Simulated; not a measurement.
# Cu2As: the relaxed cell by functional

The starting cell is an entry of the Crystallography Open Database (1972):

```
Cu As
1.0
     3.78800    0.00000    0.00000
     0.00000    3.78800    0.00000
     0.00000    0.00000    5.94200
Cu As
4 2
Direct
  0.00000 0.00000 0.00000
  0.50000 0.50000 0.00000
  0.00000 0.50000 0.30300
  0.50000 0.00000 0.69700
  0.00000 0.50000 0.70900
  0.50000 0.00000 0.29100
```

Atoms and cell were relaxed at zero pressure with plane-wave PAW DFT (one set of PAW datasets, made under PBE, for all functionals; 420 eV, r2SCAN 500 eV; 8×8×6 Γ-centred mesh, fermi-dirac occupations of width 0.100 eV; no spin polarisation, no spin-orbit coupling, no dispersion correction), keeping the symmetry (P4/nmm, No. 129).

Task: What cells and energies do LDA, PBEsol, PBE, r2SCAN give?

Result: The relaxed conventional cells:

```tsv
functional	a (Å)	c (Å)	volume (Å³/atom)	formation energy (eV/atom)
LDA	3.712	5.770	13.25	0.015
PBEsol	3.747	5.847	13.69	0.006
PBE	3.821	5.936	14.45	0.024
r2SCAN	3.782	5.873	14.00	0.014
the entry	3.788	5.942	14.21	–
```

LDA gives the smallest volume and PBE the largest, 9.0 % more, the usual order, since LDA overbinds and PBE's gradient terms loosen the lattice. Against the entry's volume: LDA -6.7 %, PBEsol -3.7 %, PBE +1.7 %, r2SCAN -1.5 %; r2SCAN and PBE come about as near. The formation energies span 0.02 eV an atom, lowest under PBEsol.

Caveats: each relaxation keeps the start's symmetry, so a distorted cell may lie lower; computed cells are at 0 K with fixed nuclei, while the entry holds thermal expansion, often some tenths of a per cent in volume and more in soft crystals; formation energies are at zero smearing against the elements' usual phases under the same functional, gases as free molecules, uncorrected.

Cost: 5 timed runs behind this (inputs of 6 atoms) took 56 s to 2.2 min of wall time each (median 66 s), on 2 threads of Arm Neoverse V2. Launch command: `dft run input.yaml --threads 2 --pin off --max-ram 5632MiB --backend cpu --events-out ev --progress --plain --runs-dir out`. The hosts were shared, so the times are rough. The program was a development build.
